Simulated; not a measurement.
**MgCr2O4, single point**

The cell (14 atoms) is MgCr2O4 as a measured crystal structure (space group Fd-3m). Source: COD entry 9006195; it may be a high-temperature, high-pressure or metastable form.

Theory: DFT, LDA+U, PAW, plane waves, scalar-relativistic.

The input:

```yaml
crystal:
  lattice:
    - [0.0, 4.16705, 4.16705]
    - [4.16705, 0.0, 4.16705]
    - [4.16705, 4.16705, 0.0]
  atoms:
    - { symbol: Mg, position: [0.75, 0.75, 0.75] }
    - { symbol: Mg, position: [0.5, 0.5, 0.5] }
    - { symbol: Cr, position: [0.125, 0.125, 0.125], spin: 3.0 }
    - { symbol: Cr, position: [0.625, 0.125, 0.125], spin: 3.0 }
    - { symbol: Cr, position: [0.125, 0.125, 0.625], spin: -3.0 }
    - { symbol: Cr, position: [0.125, 0.625, 0.125], spin: -3.0 }
    - { symbol: O, position: [0.8865, 0.8865, 0.8865] }
    - { symbol: O, position: [0.9095, 0.3635, 0.3635] }
    - { symbol: O, position: [0.8865, 0.8865, 0.3405] }
    - { symbol: O, position: [0.3635, 0.9095, 0.3635] }
    - { symbol: O, position: [0.3405, 0.8865, 0.8865] }
    - { symbol: O, position: [0.3635, 0.3635, 0.3635] }
    - { symbol: O, position: [0.8865, 0.3405, 0.8865] }
    - { symbol: O, position: [0.3635, 0.3635, 0.9095] }
  symmetry: { detect: false, time_reversal: true }
magnetization:
  spin_polarized: true
hamiltonian:
  xc: lda
  pseudopotentials: { kind: paw }
  hubbard: { sites: [{ species: Cr, l: d, u_eff: 3.7 }] }
basis:
  ecutwfc: 420
kpoints:
  mp_grid: { grid: [3, 3, 3] }
scf:
  occupations: { method: fermi_dirac, width: 0.03 }
  lower_state_search: "off"
output:
  forces: true
  stress: true
```

Command:
```sh
dft run input.yaml --threads 4 --pin off --max-ram 9216MiB --backend cpu --events-out ev --progress --plain --runs-dir out
```

Program output, abridged:

```
Mg: projections on atomic orbitals take those of the free atom [He] 2s2 2p6 3s2, of charge +0.00 (hamiltonian.pseudopotentials.projection_atoms); the dataset's partial waves leave at most 2.0e-8 of an orbital's norm unspanned inside its sphere
Cr: projections on atomic orbitals take those of the free atom [Ne] 3s2 3p6 3d5 4s1, of charge +0.00 (hamiltonian.pseudopotentials.projection_atoms); the dataset's partial waves leave at most 7.0e-7 of an orbital's norm unspanned inside its sphere
O: projections on atomic orbitals take those of the free atom [He] 2s2 2p4, of charge +0.00 (hamiltonian.pseudopotentials.projection_atoms); the dataset's partial waves leave at most 1.9e-8 of an orbital's norm unspanned inside its sphere
Pseudopotentials: kind: paw
Pseudopotential: Mg, paw, valence charge 10, recommended cutoff 420 eV (normal), Mg.paw
Pseudopotential: Cr, paw, valence charge 14, recommended cutoff 420 eV (normal), Cr.paw
Pseudopotential: O, paw, valence charge 6, recommended cutoff 420 eV (normal), O.paw
Functional definition: SPW92
Crystal: 14 atoms, lattice volume = 144.716 Å³
Basis set: ecut = 420 eV, 2741 PW (Γ)
Bands: 82, of which v1, the nominal top of the filled ones, is band 62 counted from 1 (61 counted from 0)
Symmetry: 1 space group operations
k-points: 14 of 27 (time reversal used)
Non-local potential: Mg, projectors of the file, l = 0: 3, l = 1: 2, l = 2: 1
Non-local potential: Cr, projectors of the file, l = 0: 3, l = 1: 2, l = 2: 3, l = 3: 1
Non-local potential: O, projectors of the file, l = 0: 2, l = 1: 2, l = 2: 1
PAW frozen core: Mg, regenerated for the run's functional, and the local potential with it (the file was generated under x = pbe(κ = 0.804, μ = 0.2195149727645171), c = pbe(β = 0.06672455060314922))
PAW frozen core: Cr, regenerated for the run's functional, and the local potential with it (the file was generated under x = pbe(κ = 0.804, μ = 0.2195149727645171), c = pbe(β = 0.06672455060314922))
PAW frozen core: O, regenerated for the run's functional, and the local potential with it (the file was generated under x = pbe(κ = 0.804, μ = 0.2195149727645171), c = pbe(β = 0.06672455060314922))
Initial density: superposition of atomic densities (chi_scale 0.1, normalization cell, long waves kept (reshape's long-wave potential 0.01 eV rms))
Starting moments: Σ|m| = 12 μB on 4 of 14 sites
Initial wavefunctions: pseudopotential atomic-orbital guess
Functional: x = slater, c = lda
iter 1 solved again at ethr=2.41e-3 eV; its pass at ethr=3.10e-3 eV (dr2=2.99e0 eV) is discarded
SCF iter   1: F=—  HF=-21535.077428 eV  |F-HF|=—  |Δ(HF+E_count)|=         —  Δρ=5.06e-2 (↑5.06e-2 ↓5.06e-2)  dr2=2.99e0  dr2_m=2.28e0  M=0.000 μB ∫|m|=13.266 μB  β_m=0.30  ethr=2.41e-3  ⟨swp⟩=2.1  Hψ=11501  notcnv=0
Mixer restart at iter 1: flushing history
preconditioner: auto → Resta (q_TF=auto, 2.659 Å⁻¹)  ε∞=6.4  [insulator: Δε(μ)=1.375 eV  Ē_g=11.557 eV  σ=0.030 eV  W_gap=1.00  n_scr=58 (ndim 8)  ℏωp=26.9 eV  f_vac=0.000  D(μ)=0.00/eV (n_scr^D=0)  ε∞_Penn≈6.4]
spin=Collinear: Resta preconditioning applied to the charge; magnetization (m = ρ↑ − ρ↓) channel mixes plain (no charge-response kernel on spin).
spin-set hold released at iteration 1 (the charge has settled, or the pull on large starting moments outlasts its swing): the magnetisation degrees of freedom join the quasi-Newton model from the next iteration; the mixer history was flushed
SCF iter   2: F=—  HF=-21537.171638 eV  |F-HF|=—  |Δ(HF+E_count)|=    2.09e0  Δρ=3.63e-2 (↑3.63e-2 ↓3.63e-2)  dr2=1.79e0  dr2_m=1.10e0  M=0.000 μB ∫|m|=13.123 μB  β_m=0.65  ethr=2.41e-3  ⟨swp⟩=2.1  Hψ=3048  notcnv=0  defer=2
SCF iter   3: F=—  HF=-21539.500844 eV  |F-HF|=—  |Δ(HF+E_count)|=    2.33e0  Δρ=4.70e-3 (↑4.70e-3 ↓4.69e-3)  dr2=6.04e-2  dr2_m=1.21e-2  M=0.000 μB ∫|m|=12.633 μB  β_m=0.80  ethr=1.45e-3  ⟨swp⟩=2.1  Hψ=3980  notcnv=0  defer=408
SCF iter   4: F=—  HF=-21539.512534 eV  |F-HF|=—  |Δ(HF+E_count)|=   1.17e-2  Δρ=3.00e-3 (↑2.99e-3 ↓3.00e-3)  dr2=3.88e-2  dr2_m=3.04e-3  M=0.000 μB ∫|m|=12.521 μB  β_m=0.76  ethr=4.87e-5  ⟨swp⟩=2.2  Hψ=4156  notcnv=0  defer=436
SCF iter   5: F=—  HF=-21539.509118 eV  |F-HF|=—  |Δ(HF+E_count)|=   3.42e-3  Δρ=1.55e-3 (↑1.55e-3 ↓1.55e-3)  dr2=1.37e-2  dr2_m=7.51e-5  M=0.000 μB ∫|m|=12.512 μB  β_m=0.70  ethr=3.13e-5  ⟨swp⟩=2.1  Hψ=3402  notcnv=0  defer=436
SCF iter   6: F=—  HF=-21539.507612 eV  |F-HF|=—  |Δ(HF+E_count)|=   1.51e-3  Δρ=4.83e-4 (↑4.83e-4 ↓4.83e-4)  dr2=1.58e-3  dr2_m=9.94e-6  M=0.000 μB ∫|m|=12.496 μB  β_m=0.80  ethr=1.10e-5  ⟨swp⟩=2.0  Hψ=2536  notcnv=0  defer=436
SCF iter   7: F=—  HF=-21539.507501 eV  |F-HF|=—  |Δ(HF+E_count)|=   1.11e-4  Δρ=7.54e-5 (↑7.47e-5 ↓7.54e-5)  dr2=3.66e-5  dr2_m=7.93e-7  M=0.000 μB ∫|m|=12.487 μB  β_m=0.90  ethr=1.27e-6  ⟨swp⟩=2.0  Hψ=2514  notcnv=0  defer=436
SCF iter   8: F=—  HF=-21539.507563 eV  |F-HF|=—  |Δ(HF+E_count)|=   6.20e-5  Δρ=2.38e-5 (↑2.17e-5 ↓2.38e-5)  dr2=2.28e-6  dr2_m=1.70e-7  M=0.000 μB ∫|m|=12.487 μB  β_m=0.95  ethr=2.95e-8  ⟨swp⟩=2.2  Hψ=2681  notcnv=0  defer=436
SCF iter   9: F=—  HF=-21539.507564 eV  |F-HF|=—  |Δ(HF+E_count)|=   6.57e-7  Δρ=1.55e-5 (↑1.55e-5 ↓1.07e-5)  dr2=8.62e-7  dr2_m=2.45e-8  M=0.000 μB ∫|m|=12.487 μB  β_m=0.93  ethr=1.84e-9  ⟨swp⟩=2.0  Hψ=3596  notcnv=0  defer=436
SCF iter  10: F=—  HF=-21539.507564 eV  |F-HF|=—  |Δ(HF+E_count)|=   7.00e-8  Δρ=9.46e-6 (↑4.80e-6 ↓9.46e-6)  dr2=2.65e-7  dr2_m=9.96e-9  M=0.000 μB ∫|m|=12.487 μB  β_m=0.80  ethr=6.95e-10  ⟨swp⟩=2.0  Hψ=3016  notcnv=0  defer=436
SCF iter  11: F=-21539.507563 eV  HF=-21539.507563 eV  |F-HF|=9.29e-9  |Δ(HF+E_count)|=   4.86e-8  Δρ=1.99e-6 (↑1.99e-6 ↓1.05e-6)  dr2=1.21e-8  dr2_m=5.04e-10  M=0.000 μB ∫|m|=12.487 μB  ethr=8.06e-11  ⟨swp⟩=3.0  Hψ=5796  notcnv=0
SCF 1 converged in 11 iterations: F = -21539.507563 eV  dr2 = 1.21e-8
  greatest PAW one-centre occupation: 1.000 electrons in one spin orbital (limit 2), on the Mg atom at site 0 (counted from 0), in its partial waves of l = 1
SCF converged after 11 iterations
Magnetization: 0.0000 μB (62.0000 up, 62.0000 down)
Absolute magnetization: 12.5203 μB (∫|ρ↑−ρ↓|, with the PAW one-centre terms)
Spin contamination: 6.0383 ħ² per cell (⟨S²⟩ above its minimum at these occupations)
Per-site moments (μB) at R_I (Å): [(-1.1368e-8, 0.8127), (-1.0897e-8, 0.8127), (2.4446, 0.8218), (2.4446, 0.8218), (-2.4446, 0.8218), (-2.4446, 0.8218), (0.0063, 0.8127), (0.0063, 0.8127), (-0.0063, 0.8127), (-0.0063, 0.8127), (0.0063, 0.8127), (0.0063, 0.8127), (-0.0063, 0.8127), (-0.0063, 0.8127)]
Free energy (F): -21539.507563 eV
Harris-Foulkes:  -21539.507563 eV  (|F-HF|=9.29e-9)
Internal energy: -21539.507563 eV  (E = F + TS)
E sigma→0 (E₀):  -21539.507563 eV
Fermi energy:    10.847316 eV
--- Per-component energies (eV) ---
  E_band       = -1624.753972
  E_kinetic    = 2914.043260
  E_local      = -12326.823035  (includes V_loc(G=0)·N_el)
  E_nonlocal   = 930.268359
  E_hartree    = 4853.805665
  E_xc         = -1189.716422
  E_vxc        = -1529.149900  (∫ρ·V_xc dr)
  E_hubbard    = 8.010618  (on-site DFT+U / exact-exchange correction)
  E_vhub       = -16.343968  (the Hubbard potential's part of the band-sum identity)
  E_paw        = -6283.251217  (= ΣΔE_a)
  E_vpaw       = -1304.376078  (= ΣTr[D̂ρ^β])
  E_aug_tail   = 0.021880  (compensation charges beyond the density's cutoff)
  E_ewald      = -10448.403502
  E_core_change = 2.536830  (= ΣΔE_core)
  E_smearing   = -0.000000  (= −TS)
  E_closure    = 0.000000  (closes the sum)
  Σ components = -21539.507563   (vs F -21539.507563, Δ=0.00e0)
--- Forces (eV/Å), atoms counted from 1 ---
  atom   1  Mg     0.00002671    -0.00000532    -0.00000365
  atom   2  Mg    -0.00002545     0.00000371     0.00000368
  atom   3  Cr    -0.00000220    -0.00000071    -0.00000148
  atom   4  Cr    -0.00000142     0.00000147     0.00000071
  atom   5  Cr     0.00000072     0.00000205    -0.00000137
  atom   6  Cr     0.00000157    -0.00000136     0.00000205
  atom   7  O     -0.02703945     0.05125017     0.05125067
  atom   8  O      0.02703601     0.05125323     0.05125275
  atom   9  O      0.02704857    -0.05125146     0.05125235
  atom  10  O     -0.02704774    -0.05125266     0.05125180
  atom  11  O     -0.02703643    -0.05125269    -0.05125222
  atom  12  O      0.02703914    -0.05125051    -0.05125099
  atom  13  O      0.02704798     0.05125244    -0.05125157
  atom  14  O     -0.02704822     0.05125188    -0.05125274
  max |Σ_I F_I| component: 2.40e-7 eV/Å
--- Stress (GPa, compression-positive) ---
       -5.019362       0.000003       0.000006
        0.000003      -4.945692      -0.000069
        0.000006      -0.000069      -4.945692
  P = ⅓ Tr σ = -4.9702 GPa (-49.702 kbar)
```

Among 17 converged runs of this cell from various starts and settings, this end is the lowest found. Sign patterns typed on Cr3 Cr4 Cr5 Cr6: ++++, +---, ++--, +-++, 000+; other orders that fit weren't typed.

A static U favours moments and orbital order; the result depends on U and need not be the measured state.

The run took 12 s on 4 threads of Arm Neoverse V2, on a shared host, peak memory 0.79 GiB.
